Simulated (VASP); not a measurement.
**Ti4O3: equation of state with PBE**

Ti4O3:

```
Ti O
1.0
    -2.13449    2.13449    4.10608
     2.13449   -2.13449    4.10608
     2.13449    2.13449   -4.10608
Ti O
4 3
Direct
  0.72741 0.72741 0.00000
  0.50000 0.00000 0.50000
  0.27259 0.27259 0.00000
  0.00000 0.50000 0.50000
  0.25000 0.75000 0.50000
  0.00000 0.00000 0.00000
  0.75000 0.25000 0.50000
```

The cell comes from a database or a generator and needn't be the stable form of this composition.

* Program: VASP 6.6.1
* Task: equation of state
* Functional: PBE
* Potentials or basis: VASP PAW PBE potentials, release 64 (Ti_sv, O)
* Cutoff: 520 eV
* k mesh: 9 × 9 × 9
* Occupations: fermi-dirac, width 0.05 eV
* Spin: no spin polarisation
* Further INCAR settings: ALGO = Normal; EDIFF = 1e-07; NBANDS = 42

```
Equilibrium volume                        : 10.84 Å³/atom
Bulk modulus at fixed shape and positions : 204 GPa
Pressure derivative of the bulk modulus   : 4.4
```

Energy against volume, from the lowest point:
```tsv
volume (Å³/atom)	energy (meV/atom)
10.049	41.29
10.262	20.95
10.476	7.76
10.690	0.99
10.904	0.00
11.118	4.19
```

All runs of the series together: 50 min on 1 thread of AMD EPYC 7R43 64-Core Processor (Zen 3), on a shared host.

Caveat: the cell was scaled at fixed shape and fractional positions, which overstates the stiffness of a crystal with free parameters, most of all of layers and chains.
